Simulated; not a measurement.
# Sb (R-3m): cell relaxations under several functionals, by script

The task is cell relaxations under several functionals, for Sb (R-3m).

Program: an electronic-structure code through its Python package. The levels of theory stand in the script. These are calculated values, not measurements.

## 1. Starting point

It takes space group R-3m (No. 166, trigonal). The conventional cell has a = 4.308 Å, b = 4.308 Å, c = 11.274 Å, α = 90.00°, β = 90.00°, γ = 120.00°. Around Sb (site symmetry 3m) lie 3 Sb at 2.91 Å.

The script reads sb.vasp:

```text
Sb
1.0
   2.15420000    1.24372795    3.75800000
  -2.15420000    1.24372795    3.75800000
   0.00000000   -2.48745590    3.75800000
Sb
2
Direct
   0.23349000    0.23349000    0.23349000
   0.76651000    0.76651000    0.76651000
```

## 2. The script

The input, sb_lattice.py:

```python
'''Relaxed cell of Sb under several functionals.'''

import warnings

import dft as az
from ase.io import read
import numpy as np

def edges_and_angles(cell):
    cell = np.asarray(cell)
    a, b, c = np.linalg.norm(cell, axis=1)
    cosines = cell[1] @ cell[2] / (b * c), cell[0] @ cell[2] / (a * c), cell[0] @ cell[1] / (a * b)
    return (a, b, c, *np.degrees(np.arccos(cosines)))


def main() -> None:
    warnings.simplefilter('ignore', az.DeckWarning)

    atoms = read('sb.vasp', format='vasp')
    crystal = az.Crystal.from_ase(atoms)

    base = (
        crystal.calculation()
        .kpoints(9, 9, 9)
        .occupations('fermi_dirac', width=0.05)
        .basis(450)
        .relax(cell=True, max_steps=100)  # relax until the tolerances are met
    )

    levels = [('r2scan', 'none'), ('pbesol', 'none'), ('lda', 'none')]
    print('level            a       b       c    alpha   beta  gamma  V/atom  steps')
    for name, dispersion in levels:
        seen = []
        run = base.functional(name, dispersion=dispersion).session().plan()
        done = run.execute(on_event=lambda e: seen.append(e) if e['event'] == 'relax_step' else None)
        cell = done.lattice.cell_ang
        label = name if dispersion == 'none' else f'{name}+{dispersion}'
        print('{:13s} {:7.4f} {:7.4f} {:7.4f} {:6.2f} {:6.2f} {:6.2f}'.format(label, *edges_and_angles(cell)), f'{abs(np.linalg.det(cell)) / len(done.lattice.sites):7.3f} {len(seen):5d}')


if __name__ == '__main__':
    main()
```

## 3. The calls as engine input

The engine receives this input (first run):

```yaml
crystal:
  lattice:
    - [2.1542, 1.24372795, 3.758]
    - [-2.1542, 1.24372795, 3.758]
    - [0.0, -2.4874559, 3.758]
  atoms:
    - { symbol: Sb, position: [0.23348999999999998, 0.23349, 0.23349] }
    - { symbol: Sb, position: [0.76651, 0.7665099999999999, 0.76651] }
basis:
  ecutwfc: 450.0
kpoints:
  mp_grid:
    grid: [9, 9, 9]
hamiltonian:
  xc: r2scan
  dispersion: none
scf:
  occupations:
    method: fermi_dirac
    width: 0.05
relax:
  max_steps: 100
  cell: {}
```

## 4. The run

Command:

```sh
$ python sb_lattice.py
```

**Question.** Rank the levels of theory by the volume of the relaxed cell.

As calculated:

```
                               quantity                value
                          runs compared                    3
Sb (run 1): relaxed volume, space group  31.61 Å³/atom, R-3m
Sb (run 2): relaxed volume, space group  29.89 Å³/atom, R-3m
Sb (run 3): relaxed volume, space group  29.26 Å³/atom, R-3m
```

In words: Run 1 has a cutoff under the recommended one, so what rests on it isn't a property of the system. From smallest to largest: LDA (29.26 Å³ an atom, -3.1 % against the start), PBEsol (29.89 Å³ an atom, -1.0 % against the start) and r2SCAN (31.61 Å³ an atom, +4.6 % against the start). The spread is 8.0 % in volume. In run 3, over 3 moves the cell shrank by 3.1 % in volume, and the space group stayed R-3m. Reading the output:
- The cutoff lies under the one recommended for these potentials in some of the runs.
- Edges and angles that the script prints are those of the cell as typed, here a primitive one.
- The script silences the warnings on its input, which a real study should read. Measured lattice constant a of Sb: 4.3007 Å (4 K; quoted in “Effect of pressure on the Raman modes of antimony”, 2006, arxiv:cond-mat/0608676). This calculation gives 4.294 Å (-0.2 %). That is the cell relaxed with LDA with none.

**Sources of the measured values.**

From “Effect of pressure on the Raman modes of antimony”, 2006, arxiv:cond-mat/0608676, for a bulk crystal of Sb at 4 K: lattice constant a 4.3007 Å.

Time and hardware: 4 timed runs behind this (inputs of 2 atoms) took 22 s to 1.7 min of wall time each, on one thread of Intel Xeon Platinum 8259CL (Skylake/Cascade Lake). The hosts were shared with other jobs. The program was a development build.
